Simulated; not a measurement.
ZrS3 under changes of volume

One of the cells (21.559 Å³/atom); the others are scaled copies at fixed shape and fractional positions:

```
Zr S
1.0
     5.17848    0.00000    0.00000
     0.00000    3.65162    0.00000
    -1.18822    0.00000    9.12082
Zr S
2 6
Cartesian
  3.2901 0.9129 3.1760
  0.7002 2.7387 5.9448
  2.2588 2.7387 1.6070
  1.7315 0.9129 7.5138
  3.2899 2.7387 5.0419
  0.7004 0.9129 4.0789
  -0.3281 0.9129 7.5164
  4.3184 2.7387 1.6044
```

The cell comes from a database or a generator and needn't be the stable form of this composition.

| Property | Result |
| --- | --- |
| Program | unnamed code |
| Functional | r2SCAN |
| Potentials or basis | built-in PAW |
| Cutoff | 500 eV (not typed: the program's choice for these potentials) |
| k mesh | 5 × 7 × 3 |
| Occupations | fermi-dirac, width 0.05 eV |
| Spin | no spin polarisation |

| volume (Å³/atom) | energy over the lowest point (meV/atom) | pressure (GPa) | gap on the mesh (eV) | largest force (eV/Å) |
| --- | --- | --- | --- | --- |
| 20.266 | ? | ? | ? | ? |
| 20.697 | 12.32 | 4.5 | 1.46 | 0.763 |
| 21.128 | 3.26 | 2.3 | 1.49 | 0.425 |
| 21.559 | 0.00 | 0.2 | 1.51 | 0.126 |
| 21.990 | 2.00 | -1.7 | 1.53 | 0.200 |
| 22.422 | 8.73 | -3.3 | 1.55 | 0.466 |
| 22.853 | 19.74 | -4.8 | 1.56 | 0.719 |

Question: What does the run at 20.266 Å³/atom give?

Answer: Energy over the lowest point 27.84 meV/atom; pressure 7.0 GPa; gap on the mesh 1.43 eV; largest force 1.127 eV/Å.

Worked out: A Birch-Murnaghan fit of order 3 (a polynomial in V^(-2/3)) to the other rows has its minimum at 21.60 Å³/atom with B0 = V·E''(V) = 97 GPa and B' = 4.1 at fixed shape and positions, which overstates the stiffness. It gives 27.82 meV/atom at 20.266 Å³/atom, against the run's 27.84, and -dE/dV = 7.0 GPa, against 7.0. A straight line through the other rows of the gap, of slope 1.01 eV per unit of ln V, extrapolates to 1.44 eV, against the run's 1.43.

Energies are extrapolated to zero smearing.

Caveats: odd divisions of the mesh miss points on the zone boundary, where band edges often lie, so the gap on the mesh can be too wide; the PAW data sets come from PBE, with cores solved anew for the run's functional, which leaves a small shift of forces and pressure; forces of over 1 eV/Å show positions far from the minimum, so gaps and moduli don't describe the material at rest (some runs).

A mesh can miss the band edges. Spin-orbit coupling on Zr is left out.

Timing: 7 timed runs behind this (r2SCAN single point; inputs of 8 atoms) took 7.6 to 14 s of wall time each (median 8.5 s), on 4 threads of Arm Neoverse V1. Launch command: `dft run input.yaml --threads 4 --pin off --max-ram 11264MiB --backend cpu --events-out ev --progress --plain --runs-dir out`. The hosts were shared, so the times are rough. The program was a development build.
